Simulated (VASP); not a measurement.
Input of a VASP 6.6.1 run:

Contents of INCAR:

```
SYSTEM = Te2Pd
PREC = Accurate
ENCUT = 450
EDIFF = 1E-6
ISMEAR = 0
SIGMA = 0.05
LREAL = .False.
LASPH = .True.
NELM = 150
ALGO = Normal
ISIF = 2
LWAVE = .False.
LCHARG = .False.
LNONCOLLINEAR = .True.
MAGMOM = 0 0 4 0 0 4 0 0 0 0 0 0 0 0 0 0 0 0
LORBIT = 11
LSORBIT = .True.
GGA_COMPAT = .False.
LORBMOM = .True.
LMAXMIX = 4
LDAU = .True.
LDAUTYPE = 2
LDAUL = 2 -1
LDAUU = 2.5 0
LDAUJ = 0 0
LDAUPRINT = 1
GGA = PS
ISYM = 0
```

Contents of KPOINTS:

```
regular mesh
0
Gamma
  7 7 4
  0 0 0
```

POSCAR

```
Te2Pd
1.0
    4.0279999100      0.0000000000      0.0000000000
   -2.0139999500      3.4883502500      5.1180000600
    0.0000000000      0.0000000000     10.2360001200
Pd Te
2 4
Direct
    0.0000000000      0.0000000000      0.0000000000
    0.0000000000      0.0000000000      0.5000000000
    0.3333333333      0.6666666667      0.7916666667
    0.6666666667      0.3333333333      0.2083333334
    0.3333333333      0.6666666667      0.2916666666
    0.6666666667      0.3333333333      0.7083333334
```

Potentials or basis: VASP PAW PBE potentials, release 64 (Pd, Te).

The run is started by

```console
$ cat potpaw_PBE.64/Pd/POTCAR potpaw_PBE.64/Te/POTCAR > POTCAR
$ mpirun -np 1 vasp_ncl > vasp.out
```

(1) Estimate the largest force.

(2) Predict the pressure.

(3) Predict the net moment.

Answers

(1) 0.671 eV/Å.

(2) 1.8 GPa.

(3) 0.00 μB per cell.

Caveat: the PAW data sets were made with another functional, which shifts forces and pressure a little; the U is typed as a test and isn't derived for this compound.

The PBEsol+U single point with spin-orbit coupling behind this (6 atoms in its input) needed 67 min of wall time on one MPI rank of Intel Xeon Platinum 8488C (Sapphire Rapids). The host was shared with other jobs, which can slow a run.
